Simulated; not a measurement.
# SnSb, settings compared

The input file (plane waves):

```yaml
crystal:
  lattice:
    - [0.0, 3.105016, 3.105016]
    - [3.105016, 0.0, 3.105016]
    - [3.105016, 3.105016, 0.0]
  atoms:
    - { symbol: Sn, position: [0.0, 0.0, 0.0] }
    - { symbol: Sb, position: [0.5, 0.5, 0.5] }
  symmetry: { tolerance: 0.0003 }
kpoints:
  mp_grid: { grid: [5, 5, 5], shift: [0, 0, 0] }
magnetization:
  spin_polarized: false
scf:
  occupations: { method: fermi_dirac }
hamiltonian:
  pseudopotentials: { kind: paw }
  xc: pbe
basis:
  ecutwfc: 420
output:
  forces: true
  stress: true
  eigenvalues: true
```

The command:

```bash
dft run input.yaml --threads 1 --pin off --max-ram 2560MiB --backend cpu --events-out ev --progress --plain --runs-dir out
```

Origin of the cell: a database entry, scaled a little.

The smearing width isn't typed, so it takes its default of 0.1 eV.

Output of this run (shortened):

```
Pseudopotentials: kind: paw
Pseudopotential: Sn, paw, valence charge 14, recommended cutoff 420 eV (normal), Sn.paw
Pseudopotential: Sb, paw, valence charge 15, recommended cutoff 420 eV (normal), Sb.paw
Functional definition: PBE
  exchange = pbe_x(kappa = kappa, mu = beta*pi^2/3)
  correlation = pbe_c(beta = beta)
Crystal: 2 atoms, lattice volume = 59.872 Å³
Basis set: ecut = 420 eV, 1211 PW (Γ), exchange–correlation on 60×60×60 points (8 copies of the dense FFT grid, shifted against one another)
Bands: 19, of which v1, the nominal top of the filled ones, is band 15 counted from 1 (14 counted from 0)
Symmetry: 48 space group operations
Space group: Fm-3m (ITA 225), of the structure as read, at distance tolerance 1.2e-3 Å
k-points: 10 of 125
[… 4 lines left out …]
Initial density: superposition of atomic densities (neutral atoms: chi_scale 0, normalization atom), corrected by the library's trained network
Functional: x = pbe(κ = 0.804, μ = 0.219515), c = pbe(β = 0.066725)
SCF iter   1: F=—  HF=-12508.694783 eV  Δρ=1.05e-3  dr2=7.05e-4
SCF iter   2: F=—  HF=-12508.693486 eV  Δρ=4.66e-4  dr2=2.05e-4
SCF iter   3: F=—  HF=-12508.693479 eV  Δρ=2.59e-4  dr2=3.13e-5
SCF iter   4: F=—  HF=-12508.693470 eV  Δρ=8.91e-5  dr2=3.61e-6
SCF iter   5: F=—  HF=-12508.693469 eV  Δρ=3.01e-5  dr2=6.19e-7
SCF iter   6: F=-12508.693469 eV  HF=-12508.693469 eV  Δρ=4.57e-6  dr2=1.12e-8
SCF 1 converged in 6 iterations: F = -12508.693469 eV  dr2 = 1.12e-8
SCF converged after 6 iterations
Free energy (F): -12508.693469 eV
Harris-Foulkes:  -12508.693469 eV  (|F-HF|=1.88e-9)
Internal energy: -12508.655683 eV  (E = F + TS)
E sigma→0 (E₀):  -12508.674576 eV
Entropy (-TS):   -0.037786 eV (-18.893 meV/atom)
Fermi energy:    9.503895 eV
--- Per-component energies (eV) ---
  E_band       = -268.525645
  E_kinetic    = 392.416345
  E_local      = -2511.182356  (includes V_loc(G=0)·N_el)
  E_nonlocal   = 329.974708
  E_hartree    = 1280.839500
  E_xc         = -520.519214
  E_vxc        = -191.636180  (∫ρ·V_xc dr)
  E_paw        = -8711.670287  (= ΣΔE_a)
  E_vpaw       = -849.771887  (= ΣTr[D̂ρ^β])
  E_aug_tail   = -0.000002  (compensation charges beyond the density's cutoff)
  E_ewald      = -2768.514378
  E_smearing   = -0.037786  (= −TS)
  Σ components = -12508.693469   (vs F -12508.693469, Δ=0.00e0)
--- Forces (eV/Å), atoms counted from 1 ---
  atom   1  Sn    -0.000000     0.000000    -0.000000
  atom   2  Sb     0.000000    -0.000000     0.000000
  max |Σ_I F_I| component: 0.0 eV/Å
--- Stress (GPa, compression-positive) ---
       -0.555368       0.000000      -0.000000
        0.000000      -0.555368       0.000000
       -0.000000       0.000000      -0.555368
  P = ⅓ Tr σ = -0.5554 GPa (-5.554 kbar)
```

The same input was run again with these changes:

1. `magnetization` { spin_polarized: false } → { spin_polarized: true } (starts: small); typed moments: Sn1 0.2, Sb2 0.2
2. `hamiltonian.xc` pbe → rpbe
3. `crystal.symmetry` { tolerance: 0.0003 } → { detect: false }; `basis.ecutrho_ratio` default → 12
4. `magnetization` { spin_polarized: false } → default; `crystal.atoms[0].spin` default → 2.0; `scf.max_iter` default → 50; typed moments: Sn1 2

```tsv
run	end	SCF iterations	P (GPa)	max force component (eV/Å)	moment (μB)	ΔE(σ→0) (meV/atom)
base	converged	6	-0.56	0.000	–	0
1	converged	14	-0.56	0.000	0.00	0.00
2	converged	6	0.78	0.000	–	–
3	converged	6	-0.56	0.000	–	0.00
4	input refused	0	–	–	–	–
```

Energies are compared only where functional, datasets, charge and starting cell are the same.

Caveats of the base run: no moments, though an odd count or open d shells may carry them; no spin-orbit coupling, though heavy elements are present; the k mesh is coarse if the cell is a metal.

Run 1: a starting moment was lost.

Time of the base run: 1.5 s on 1 thread of Arm Neoverse V1, with other jobs on the host, peak memory 0.29 GiB, from the program's own first density.
